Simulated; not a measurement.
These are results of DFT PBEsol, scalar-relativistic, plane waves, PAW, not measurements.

Settings: cutoff 420 eV, Γ-centred mesh 16×10×10 on the computed 4-atom cell, Gaussian smearing of 0.10 eV; no spin polarisation.

Structure with the computed forces (eV/Å) in the last three columns:

```xyz
4
Lattice="2.5374 0.0000 -0.0262 0.0000 4.1371 0.0000 -0.2819 0.0000 4.4781" Properties=species:S:1:pos:R:3:forces:R:3 pbc="T T T" pressure_GPa=27.37
Cu   -0.0409    3.1029    1.3879   -0.2780    0.0000    0.1330
Cu    2.2964    1.0343    3.0640    0.2780    0.0000   -0.1330
Pd    1.0803    3.1029    3.5709    0.0120    0.0000    0.4550
Pd    1.1753    1.0343    0.8809   -0.0120    0.0000   -0.4550
```

Stress tensor (GPa, compression positive):

```
36.17  0.00  5.39
 0.00 29.80  0.00
 5.39  0.00 16.15
```

Run time: the PBEsol single point behind this (4 atoms in its input) needed 55 s of wall time on one thread (processor not recorded). The program was a development build.
